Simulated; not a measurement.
# AlP: lattice vibrations and screening

This session takes AlP and sets out to compute the phonons at Γ and, if it has a gap, its response to an electric field.

The COD entry's cell or inner coordinates are ideal or old and differ from later refinements, so a difference from it is no clean test against experiment.

Program: an electronic-structure code. Level of theory: DFT PBEsol, scalar-relativistic, plane waves, PAW. These are calculated values, not measurements.

**What was measured.**

The values here are for bulk crystals of zinc-blende AlP ($F\bar{4}3m$) and come from reference works, so they serve as general checks rather than fine tests. The cubic lattice constant is $a = 5.4635 \pm 0.0004$ Å at $298$ K [1]; the same figure is given for room temperature [7], and $0.546$ nm also appears [6]. Thermal expansion and zero-point motion make this cell larger than the static one by roughly $0.01$ to $0.02$ Å, well beyond the quoted uncertainty. An old value for the Al–P bond length, $2.36$ Å [10], agrees with the cell to within $0.01$ Å. The density is given as $2.40 \pm 0.01$ g cm$^{-3}$ at $298$ K [1] and as $2.40$ g cm$^{-3}$ at room temperature [2], but the lattice constant implies a density nearly $2\%$ lower, which makes this figure doubtful. Zinc-blende AlP is reported to transform to rock salt above $170$ kbar [1]. That report is old: the high-pressure phase is now known to be of NiAs type, with an onset near $14$ GPa.

The gap is indirect, with the conduction minimum at $X$ [4]. Absorption at $2$ K puts the indirect excitonic gap, from $\Gamma_{15v}$ to $X_{1c}$, at $2.5 \pm 0.1$ eV [3], while the indirect gap at room temperature is given as $2.43$ eV [4] and $2.41$ eV [5]. The direct excitonic gap at $\Gamma$ is $3.62 \pm 0.02$ eV at $77$ K, from photoluminescence [3]. Infrared reflectivity gives a static dielectric constant of $9.83$ and a high-frequency constant $\varepsilon_\infty$ of $7.56$ [8]; the corresponding values in another compilation are $9.6$ and $7.4$ [9]. The lattice contribution is therefore roughly $2.2$ to $2.3$, and a calculation with clamped ions is to be compared with $\varepsilon_\infty$. Photoelectron spectroscopy of the solid places the Al $2p$ level at a binding energy of $75.2$ eV [11], an old value that seems high for AlP and is a poor reference for computed core levels.

Sources

[1] a printed reference work, on crystal structures of III-V compound semiconductors
[2] a printed reference work, on properties of III-V compound semiconductors
[3] a printed reference work, on electronic properties of aluminium III-V semiconductors
[4] a printed reference work, on metal-insulator-semiconductor capacitance and semiconductor property table
[5] a printed reference work, on semiconductor material properties appendix tables
[6] a printed reference work, on semiconductor band gaps, excitons and lattice parameters
[7] a printed reference work, on lattice constants, bandgaps and elastic constants of semiconductors
[8] a printed reference work, on infrared lattice optical properties of polar semiconductors
[9] a printed reference work, on dielectric constants of III-V semiconductors
[10] a printed reference work, on hardness and chemical bonding in crystalline solids
[11] a printed reference work, on core-level binding energies from photoelectron spectroscopy

The values used for the comparison:

From a printed reference work, monograph, for a bulk crystal of AlP at 300 K: Raman line 439.4 cm⁻¹.

The results are compared with them further down.

## Step 1: The system as given

The structure is cubic, space group F-43m (No. 216). The conventional cell has a = 5.470 Å, b = 5.470 Å, c = 5.470 Å, α = 90.00°, β = 90.00°, γ = 90.00°. Al (site symmetry -43m) is surrounded by 4 P at 2.37 Å. P (site symmetry -43m) is surrounded by 4 Al at 2.37 Å.

Structure file:

```cif
data_structure
_symmetry_space_group_name_H-M 'P 1'
_symmetry_Int_Tables_number 1
_cell_length_a 3.8681
_cell_length_b 3.8681
_cell_length_c 3.8681
_cell_angle_alpha 60.000
_cell_angle_beta 60.000
_cell_angle_gamma 60.000
_cell_volume 40.92
loop_
_atom_site_label
_atom_site_type_symbol
_atom_site_fract_x
_atom_site_fract_y
_atom_site_fract_z
_atom_site_occupancy
Al1 Al 0.00000 0.00000 0.00000 1
P1 P 0.25000 0.25000 0.25000 1
```

It is the result of an earlier relaxation at this level (volume 20.46 Å³/atom; gap on the mesh: 1.45 eV).

## Step 2: Phonons at the zone centre

Input file input.yaml:

```yaml
crystal:
  lattice:
    - [0.0, 2.735172736, 2.735172736]
    - [2.735172736, 0.0, 2.735172736]
    - [2.735172736, 2.735172736, 0.0]
  atoms:
    - { symbol: Al, position: [0.0, 0.0, 0.0] }
    - { symbol: P, position: [0.25, 0.25, 0.25] }
basis:
  ecutwfc: 420
kpoints:
  mp_grid: { grid: [8, 8, 8] }
hamiltonian:
  xc: pbesol
scf:
  occupations: { method: fixed }
output:
  eigenvalues: true
phonons:
  method: dfpt
  dielectric: true
  rigid_motions: translations
  raman: true
  eigenvectors: true
```

On the command line:

```console
dft run input.yaml --threads 1 --pin off --max-ram 2560MiB --backend cpu --events-out ev --progress --plain --runs-dir out
```

What it wrote:

```text
Warning: RAYON_NUM_THREADS=1 ignored (pool sized by the plan → 1); use --threads N
Engine: dft, x86_64-unknown-linux-gnu
Pseudopotentials: kind: paw
Pseudopotential: Al, paw, valence charge 3, recommended cutoff 420 eV (normal), Al.paw
Pseudopotential: P, paw, valence charge 5, recommended cutoff 420 eV (normal), P.paw
Functional definition: PBEsol
  exchange = pbesol_x
  correlation = pbesol_c
Crystal: 2 atoms, lattice volume = 40.925 Å³
Basis set: ecut = 420 eV, 821 PW (Γ), exchange–correlation on 54×54×54 points (8 copies of the dense FFT grid, shifted against one another)
Bands: 8, of which v1, the nominal top of the filled ones, is band 4 counted from 1 (3 counted from 0)
Symmetry: 24 space group operations
k-points: 95 of 512 (irreducible under 4 space group operations, time reversal used)
Non-local potential: Al, projectors of the file, l = 0: 2, l = 1: 2, l = 2: 1
Non-local potential: P, projectors of the file, l = 0: 2, l = 1: 2, l = 2: 2
PAW form: soft (Blöchl's): semilocal exchange-correlation on the pseudo side does not see the compensation charge
PAW frozen core: Al, regenerated for the run's functional, and the local potential with it (the file was generated under x = pbe(κ = 0.804, μ = 0.2195149727645171), c = pbe(β = 0.06672455060314922))
PAW frozen core: P, regenerated for the run's functional, and the local potential with it (the file was generated under x = pbe(κ = 0.804, μ = 0.2195149727645171), c = pbe(β = 0.06672455060314922))
PAW one-centre angular grid: Al, 110 points (default); XC on 64 Gauss nodes
PAW one-centre angular grid: P, 110 points (default); XC on 64 Gauss nodes
Initial density: superposition of atomic densities (neutral atoms: chi_scale 0, normalization atom), corrected by the library's trained network
Initial wavefunctions: pseudopotential atomic-orbital guess
Functional: x = pbesol(κ = 0.804, μ = 0.12345679012345678), c = pbesol(β = 0.046)
SCF iter   1: F=—  HF=-1265.737085 eV  |F-HF|=—  |Δ(HF+E_count)|=         —  Δρ=3.58e-3  dr2=9.39e-3  ethr=1.77e-3  ⟨swp⟩=5.4  Hψ=5556  notcnv=0  defer=176
preconditioner: auto → none  [insulator: Δε(μ)=1.394 eV  Ē_g=9.865 eV  n_scr=8 (ndim 8)  ℏωp=16.4 eV  f_vac=0.000  ε∞_Penn≈3.8]
SCF iter   2: F=—  HF=-1265.734445 eV  |F-HF|=—  |Δ(HF+E_count)|=   2.64e-3  Δρ=1.05e-3  dr2=4.60e-4  ethr=1.17e-4  ⟨swp⟩=2.9  Hψ=1989  notcnv=0  defer=180
SCF iter   3: F=—  HF=-1265.734459 eV  |F-HF|=—  |Δ(HF+E_count)|=   1.38e-5  Δρ=3.98e-4  dr2=6.05e-5  ethr=5.75e-6  ⟨swp⟩=2.6  Hψ=1157  notcnv=0  defer=185
SCF iter   4: F=—  HF=-1265.734473 eV  |F-HF|=—  |Δ(HF+E_count)|=   1.36e-5  Δρ=5.39e-5  dr2=7.06e-7  ethr=7.56e-7  ⟨swp⟩=2.1  Hψ=1067  notcnv=0  defer=168
SCF iter   5: F=—  HF=-1265.734473 eV  |F-HF|=—  |Δ(HF+E_count)|=   5.56e-7  Δρ=3.91e-6  dr2=4.13e-9  ethr=8.83e-9  ⟨swp⟩=2.5  Hψ=1105  notcnv=0  defer=157
SCF iter   6: F=-1265.734473 eV  HF=-1265.734473 eV  |F-HF|=5.23e-12  |Δ(HF+E_count)|=   6.01e-9  Δρ=4.74e-7  dr2=5.07e-11  ethr=1.25e-12  ⟨swp⟩=10.6  Hψ=7238  notcnv=0
SCF 1 converged in 6 iterations: F = -1265.734473 eV  dr2 = 5.07e-11
DFPT response loops at Γ: preconditioner auto → none (the input reference at scf.mixing.eps_inf says where Resta's filter doesn't serve); β = 0.50; Broyden in place of MSR1
── the response to a field inside a basis, on 10×10×10 k-points: an SCF that follows is theirs, and a resumed run solves both again ──
Bands: 5, of which v1, the nominal top of the filled ones, is band 4 counted from 1 (3 counted from 0)
k-points: 110
Initial density: handed on by an earlier stage of this run
Initial wavefunctions: pseudopotential atomic-orbital guess (no wavefunctions were taken with the density)
Eigensolver: Dense (110 Hₖ)
SCF iter   1: F=—  HF=-1265.735283 eV  |F-HF|=—  |Δ(HF+E_count)|=         —  Δρ=6.57e-5  dr2=1.38e-6  ethr=1.00e-1
preconditioner: auto → none  [insulator: Δε(μ)=1.599 eV  Ē_g=7.728 eV  n_scr=8 (ndim 8)  ℏωp=16.4 eV  f_vac=0.000  ε∞_Penn≈5.5]
SCF iter   2: F=—  HF=-1265.735283 eV  |F-HF|=—  |Δ(HF+E_count)|=   2.16e-9  Δρ=3.08e-5  dr2=9.96e-8  ethr=1.72e-8
SCF iter   3: F=—  HF=-1265.735283 eV  |F-HF|=—  |Δ(HF+E_count)|=   1.07e-7  Δρ=1.39e-5  dr2=1.79e-8  ethr=1.24e-9
SCF iter   4: F=-1265.735283 eV  HF=-1265.735283 eV  |F-HF|=6.78e-11  |Δ(HF+E_count)|=   3.08e-8  Δρ=6.52e-7  dr2=4.22e-11  ethr=2.23e-10
SCF 1 converged in 4 iterations: F = -1265.735283 eV  dr2 = 4.22e-11
DFPT response loops at Γ: mixed as the last ones told, above
DFPT response loops at Γ: mixed as the last ones told, above
WARN: field response: ε∞ stands inside a basis, on 10×10×10 points; the force constants stand on the 8×8×8 k-mesh, whose period is 13.25 times the interband length at k = (0.0000, 0.0000, 0.0000), direct gap 3.149 eV, under 14: take them and everything formed from them as unconverged, and compare with a denser kpoints.mp_grid
SCF converged after 6 iterations
Free energy (F): -1265.734473 eV
Harris-Foulkes:  -1265.734473 eV  (|F-HF|=5.23e-12)
Internal energy: -1265.734473 eV  (E = F + TS)
E sigma→0 (E₀):  -1265.734473 eV
Fermi energy:    4.937629 eV
--- Per-component energies (eV) ---
  E_band       = 3.909504
  E_kinetic    = 93.502188
  E_local      = -82.476878  (includes V_loc(G=0)·N_el)
  E_nonlocal   = 44.858242
  E_hartree    = 24.694057
  E_xc         = -100.476929
  E_vxc        = -89.932227  (∫ρ·V_xc dr)
  E_paw        = -1009.066990  (= ΣΔE_a)
  E_vpaw       = -11.429921  (= ΣTr[D̂ρ^β])
  E_aug_tail   = 0.000001  (compensation charges beyond the density's cutoff)
  E_ewald      = -236.833398
  E_core_change = 0.065235  (= ΣΔE_core)
  E_smearing   = -0.000000  (= −TS)
  E_closure    = -0.000000  (closes the sum)
  Σ components = -1265.734473   (vs F -1265.734473, Δ=0.00e0)
--- Band table (eV; the first three rows and the last of 95) ---
  k-point 0: bands = ["-6.5519", "4.9376", "4.9376", "4.9376", "8.0871", "9.4339", "9.4339", "9.4339"]
  k-point 1: bands = ["-6.3796", "3.6985", "4.7889", "4.7889", "8.5303", "9.7164", "9.7164", "9.9323"]
  k-point 2: bands = ["-5.8944", "1.7435", "4.4945", "4.4945", "8.1582", "10.0157", "10.0157", "11.7371"]
  k-point 94: bands = ["-4.1571", "0.0159", "1.7394", "2.0973", "9.1507", "10.8080", "10.9638", "11.2079"]
--- Phonons (Γ-DFPT): 2 representative perturbations + reference, on 95 of 512 k-points (Σ response iterations 6) ---
  k mesh reduced under 4 symmetry operations, with k and −k counted as one. Each operation leaves every solved perturbation unchanged. A smaller set is not considered because the run solves the response to a homogeneous field
  ASR residual: 4.920e-4 → 0.000e0 eV/Å²; symmetrization residual: 5.230e-7 eV/Å²
  ASR residual per site (eV/Å²): 5.24e-5 4.92e-4
  Γ frequencies (cm⁻¹): 0.00 0.00 0.00 434.21 434.21 434.21
  ε∞ (high-frequency dielectric tensor):
        8.304534     0.000000     0.000000
        0.000000     8.304534     0.000000
        0.000000     0.000000     8.304534
  ε⁰ (static dielectric tensor: ions relaxed, cell fixed):
       10.511813     0.000000     0.000000
        0.000000    10.511813    -0.000000
        0.000000    -0.000000    10.511813
  ε⁰ − ε∞ (ionic part):
        2.207279    -0.000000    -0.000000
       -0.000000     2.207279    -0.000000
       -0.000000    -0.000000     2.207279
  softest optical mode at Γ: 434.21 cm⁻¹; the repairs (sum rule, projections) moved no ω² at Γ by more than (2.09 cm⁻¹)²
  Born effective charges Z* (e; rows j = field, columns β = displacement):
    site 0:
         2.23403   -0.00000   -0.00000
         0.00000    2.23403    0.00000
         0.00000    0.00000    2.23403
    site 1:
        -2.23403    0.00000    0.00000
        -0.00000   -2.23403   -0.00000
        -0.00000   -0.00000   -2.23403
  Z* charge neutrality: 4.859e-6 e pre-enforcement
  solved inside a basis spanned on kpoints, on 10×10×10 k-points transformed towards the longest dipole: ε∞ is read to err by 2.2e-2, Z* by 7.3e-3 e (field_mesh: kpoints solves on kpoints); Z* is corrected for what the basis lacks
  Raman tensors (in the event stream and the table raman_tensors.tsv): an entry may err by 1.7e-3 Å², one of the second-order susceptibility by 1.6e-2 pm/V (basis, points and sum rule); their sum over the sites missed zero by 2.594e-5 Å² ahead of its enforcement
  optical modes at Γ without the LO–TO term, one row a degenerate level:
      ω (cm⁻¹)  modes    IR ((D/Å)²/amu)  static Raman (Å⁴/amu)  depolarisation
        434.21      3            23.9549                90.5810           0.750
  optical modes at Γ + LO–TO along q̂ = [1.0000, 0.0000, 0.0000]:
      ω (cm⁻¹)  modes    IR ((D/Å)²/amu)  static Raman (Å⁴/amu)  depolarisation
        434.21      2            15.9700                60.3873           0.750
        488.51      1             7.9850                91.6191           0.750
  optical modes at Γ + LO–TO along q̂ = [0.0000, 1.0000, 0.0000]:
      ω (cm⁻¹)  modes    IR ((D/Å)²/amu)  static Raman (Å⁴/amu)  depolarisation
        434.21      2            15.9700                60.3873           0.750
        488.51      1             7.9850                91.6191           0.750
  optical modes at Γ + LO–TO along q̂ = [0.0000, 0.0000, 1.0000]:
      ω (cm⁻¹)  modes    IR ((D/Å)²/amu)  static Raman (Å⁴/amu)  depolarisation
        434.21      2            15.9700                60.3873           0.750
        488.51      1             7.9850                91.6191           0.750
```

It took 84 s on 1 thread of Intel Xeon Platinum 8375C at 2.90GHz (Ice Lake), shared host; peak memory 0.67 GiB.

The optical modes at Γ, the three translations left out and without the macroscopic field of LO modes (i: imaginary):

```csv
cm⁻¹,modes,IR intensity ((D/Å)²/amu),Raman activity (Å⁴/amu)
434,3,23.95,90.6
```

Displacements in the lowest optical mode (434 cm⁻¹), eigenvector over the root of the mass, scaled so that the longest move is 1. It is one member of a degenerate level, so its direction within the level is arbitrary.

```csv
atom,x,y,z
Al1,0.00,-1.00,0.00
P2,0.00,0.87,0.00
```

Born effective charges (e), diagonal parts, one row a distinct site:

```csv
atom,Z*xx,Z*yy,Z*zz,mean
Al1,2.23,2.23,2.23,2.23
P2,-2.23,-2.23,-2.23,-2.23
```

Each polar mode adds Δε = (4.92064×10⁷/V)·S/ν² along x (S its oscillator strength in e²/amu, ν in cm⁻¹, V = 40.92 Å³):

```csv
ν (cm⁻¹),S_xx,Δε
434.2,0.3461,2.21
```

The sum is 2.21; with ε∞,xx = 8.30 that makes 10.51, and the run's static tensor has 10.51.

For a wave vector along x the longitudinal modes lie at 489 cm⁻¹. The Lyddane–Sachs–Teller product Π(ν_LO/ν_TO)² = 1.27 matches ε0/ε∞ = 1.27.

Static, clamped-ion nonlinear coefficients d = χ⁽²⁾/2 (pm/V; columns xx yy zz yz xz xy):

```
x    0.0  0.0  0.0 21.8  0.0  0.0
y    0.0  0.0  0.0  0.0 21.8  0.0
z    0.0  0.0  0.0  0.0  0.0 21.8
```

## Step 3: What came out

```
                                 quantity                value
optical modes at Γ (without the LO field)             434 cm⁻¹
                     ε∞, principal values                 8.30
                    ε0 with the ions free                 10.5
                        mean Born charges  Al +2.23, P -2.23 e
                   LO modes for q along x             489 cm⁻¹
     largest nonlinear optical d = χ⁽²⁾/2            21.8 pm/V
```

What this shows: No zone-centre mode is imaginary. That tests stability at Γ alone. Of the static screening, 21 % comes from the ions' motion. The log warns that the force constants on this k mesh, and the frequencies and static response formed from them, are not converged. Measured lines, each beside the nearest calculated frequency (matched by position alone): 439 measured, 434 calculated cm⁻¹; the first is 439.4 cm⁻¹ (300 K; a printed reference work, monograph).
